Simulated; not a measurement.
A first try at a phonon calculation by linear response of ZrS2, space group P-3m1, using the program, Python API.

The script reads `zrs2.xyz`:
```text
3
Lattice="3.69138255 0.0 0.0 -1.84569127 3.19683106 0.0 0.0 0.0 6.04107701" Properties=species:S:1:pos:R:3 pbc="T T T"
Zr    0.00000000    0.00000000    0.00000000
S     1.84569129    1.06561034    4.60384456
S    -0.00000002    2.13122072    1.43723245
```

`dfpt.py`
```python
# -*- coding: utf-8 -*-
"""Zone-centre and zone-boundary phonons of ZrS2 by linear response."""

from pathlib import Path

import dft as az
import numpy as np

params = {
    "functional": "PBEsol",
    "filling": "fixed",
    "kgrid": (6, 6, 4),
}

xtal = az.Crystal.from_extxyz("zrs2.xyz")

calc = (
    xtal.calculation()
    .functional(params["functional"])
    .pseudopotentials("paw")
    .basis(31 * az.Ry)
    .occupations(params["filling"])
    .scf(ediff=100)
    .kpoints(*params["kgrid"])
    .phonons("dfpt", points=[(0, 0, 0), (0.5, 0, 0), (0.5, 0.5, 0.5)])
)
out = calc.run(threads=1, pin="off", runs_dir="runs")
ph = out.phonons

for q in ph.qpoints:
    thz = np.asarray(q.omega_inv_cm) / 33.35641
    print("q = ({:.2f}, {:.2f}, {:.2f})".format(*q.q_frac), np.round(thz, 2) + 0.0, "THz")
```

```console
$ python dfpt.py
Traceback (most recent call last):
  File "dfpt.py", line 23, in <module>
    .scf(ediff=100)
     ~~~^^^^^^^^^^^
TypeError: ScfStep.scf() got an unexpected keyword argument 'ediff'
$ echo $?
1
```

Why does it end like this?

The fault: the step has no keyword ediff; its name for that setting is tolerance, and without it the default holds. Mended:

```diff
--- before
+++ after
@@ -22,3 +22,2 @@
     .occupations(params["filling"])
-    .scf(ediff=100)
     .kpoints(*params["kgrid"])
```

After the fix:

```console
$ python dfpt.py
q = (0.00, 0.00, 0.00) [0.   0.   0.   4.03 4.03 7.29 7.29 8.99 9.29] THz
q = (0.50, 0.00, 0.00) [1.82 2.74 5.03 5.4  6.81 7.23 7.73 9.21 9.24] THz
q = (0.50, 0.50, 0.50) [1.83 2.74 4.99 5.41 6.82 7.2  7.77 9.04 9.26] THz
```

Reading the output:
- No spin polarisation was allowed.
- The cell isn't relaxed first, so the values belong to this volume.
- No non-analytic term is added, so at the zone centre the longitudinal optical modes of a polar crystal aren't split off.
- The structure comes from a database of computed cells and needn't be a stable or known phase.
- The structure is taken as given; imaginary modes can come from an unrelaxed or unstable start.
- Hardware and time: 68 s on 1 thread of Intel(R) Xeon(R) Processor @ 2.30GHz, on a shared host, peak memory 0.74 GiB.
